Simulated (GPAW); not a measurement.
# TiTe2: relaxation of cell and atoms with M06-L

The system is TiTe2.

```
CELL_PARAMETERS angstrom
3.77700 0.00000 0.00000
-1.88850 3.27098 0.00000
0.00000 0.00000 6.49800
ATOMIC_POSITIONS crystal
Te 0.33333 0.66667 0.73720
Te 0.66667 0.33333 0.26280
Ti 0.00000 0.00000 0.00000
```

- Program: GPAW 26.7.0
- Task: relaxation of cell and atoms
- Functional: M06-L
- Potentials or basis: GPAW PAW data sets (gpaw-data 1.2.1)
- Cutoff: 600 eV
- Basis: pw
- k mesh: 6 × 6 × 3
- Occupations: fermi-dirac, width 0.05 eV
- Spin: no spin polarisation
- Target pressure: -1 GPa
- Maxiter: 150
- Optimizer: BFGS
- Fmax: 0.05 eV/Å
- Max steps: 100
- Target pressure: -1 GPa
- Convergence: density=1e-06 energy=1e-06 eigenstates=1e-10

The relaxed volume is 28.46 Å³/atom. The relaxed cell is a = 3.789 Å, b = 3.789 Å, c = 6.867 Å, α = 90.00°, β = 90.00°, γ = 120.00° and the space group after relaxing (to 0.05 Å) is P-3m1 (No. 164). The energy change on relaxing (the enthalpy is what falls) is -7.0 meV/atom and the ionic steps are 8. The pressure after relaxing is -1.1 GPa. The largest force after relaxing is 0.030 eV/Å and the band gap on the k mesh is none (metal or under the smearing width).

Forces in eV/Å, atoms in the order of the input:
```
Te   0.000  0.000 -0.030
Te   0.000  0.000  0.030
Ti   0.000  0.000  0.000
```

Stress tensor (GPa, compression positive):
```
-1.27  0.00  0.00
 0.00 -1.27  0.00
 0.00  0.00 -0.84
```

Step by step:
```csv
step,energy change (eV),largest force (eV/Å),pressure (GPa),volume (Å³)
1,0.0000,0.0133,0.70,80.28
2,-0.0033,0.0276,0.41,80.60
3,-0.0109,0.2437,-1.19,82.75
4,-0.0121,0.2512,-1.38,83.18
5,-0.0168,0.1836,-1.73,84.81
6,-0.0194,0.0715,-1.53,85.45
7,-0.0204,0.0135,-1.23,85.50
8,-0.0210,0.0301,-1.13,85.38
```

Final structure:
```xyz
3
Lattice="3.7889 0.0000 0.0000 -1.8945 3.2813 0.0000 0.0000 0.0000 6.8674" Properties=species:S:1:pos:R:3 pbc="T T T"
Te    0.0000    2.1875    5.1335
Te    1.8945    1.0938    1.7339
Ti    0.0000    0.0000    0.0000
```

Levels at points of the mesh, in eV from the Fermi level:
```csv
k point,band 10,band 11,band 12,band 13,band 14,band 15
"(0.00, 0.00, 0.00)",0.10,0.44,0.52,0.53,1.10,1.10
"(0.50, 0.50, 0.00)",-2.34,-1.71,-0.92,0.08,1.27,1.57
```

Wall time 31 min on 1 thread of Arm Neoverse V1, with other jobs on the host, peak memory 0.94 GiB.

Caveat: the real-space grid changes only in steps as the cell moves; the PAW data sets were made with another functional, which shifts forces and pressure a little. Zero-point motion and thermal expansion aren't in these numbers.
